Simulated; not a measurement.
Input and command of a calculation (plane waves; scalar-relativistic PAW potentials unless the input names others):

```yaml
crystal:
  lattice:
    - [2.9697607998, 0.0, 0.0]
    - [0.0, 2.9697607998, 0.0]
    - [0.0, 0.0, 3.37731856]
  atoms:
    - { symbol: Zn, position: [0.5, 0.5, 0.5] }
    - { symbol: Pd, position: [0.0, 0.0, 0.0] }
basis:
  ecutwfc: 420
kpoints:
  mp_grid: { grid: [14, 14, 12] }
hamiltonian:
  x: pbe
scf:
  occupations: { method: gaussian, width: 0.1 }
  max_iter: 80
output:
  forces: true
  eigenvalues: true
  stress: true
```

```bash
dft run input.yaml --threads 1 --pin off --max-ram 1331MiB --backend cpu --events-out ev --progress --plain --runs-dir out
```

Question: What is wrong with this input?

Answer: The program refuses it, because of a misspelt key (the key hamiltonian.xc typed as x). With the key spelt rightly it is accepted.

Abridged log:
```
Error: YAML parse error: error: line 14 column 3: unknown field `x`, expected one of xc, dispersion, noncollinear_xc, pseudopotentials, hubbard, deformation_potential_offset, integrals
  --> <input>:14:3
   |
12 |   mp_grid: { grid: [14, 14, 12] }
13 | hamiltonian:
14 |   x: pbe
   |   ^ unknown field `x`, expected one of xc, dispersion, noncollinear_xc, pseudopotentials, hubbard, deformation_potential_offset, integrals
15 | scf:
16 |   occupations: { method: gaussian, width: 0.1 }
   |
```